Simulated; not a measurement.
**Cs$_{2}$NaInF$_{6}$: reading a single point**

```xyz
10
Lattice="0.0000 4.4037 4.4037 4.4037 0.0000 4.4037 4.4037 4.4037 0.0000" Properties=species:S:1:pos:R:3 pbc="T T T"
Cs    2.2018    2.2018    2.2018
Cs    6.6055    6.6055    6.6055
In    0.0000    0.0000    0.0000
Na    4.4037    4.4037    4.4037
F     2.0169    4.4037    4.4037
F     4.4037    2.0169    4.4037
F     6.7905    4.4037    4.4037
F     4.4037    6.7905    4.4037
F     4.4037    4.4037    2.0169
F     4.4037    4.4037    6.7905
```

Single point with r2SCAN, no spin polarisation. Cutoff 500 eV, PAW datasets, 5×5×5 Γ-centred k mesh, fermi-dirac filling (width 0.058 eV).

**Band edges.** Within 0.7 eV of the edges, the states project mainly on F p (93 %) below the gap and on Cs s (44 %), In s (20 %) and F s (15 %) above it.
**Electronic structure.** The gap is 7.03 eV, direct at the points sampled. A semilocal functional usually gives too small a gap.
**Stress.** The pressure is 5.0 GPa (compression positive), so with the atoms held at these fractions the cell would first expand; the forces are large, so a full relaxation may end otherwise.
**Charges.** Bader charges in e: Cs +0.91, Na +0.91, In +2.19, F -0.82. In the mean In gives up most and F takes most.

Origin: a database entry at a rescaled volume.

The run behind this (10 atoms in its input) took 67 s (wall time) on one thread (processor not recorded). The program was a development build.
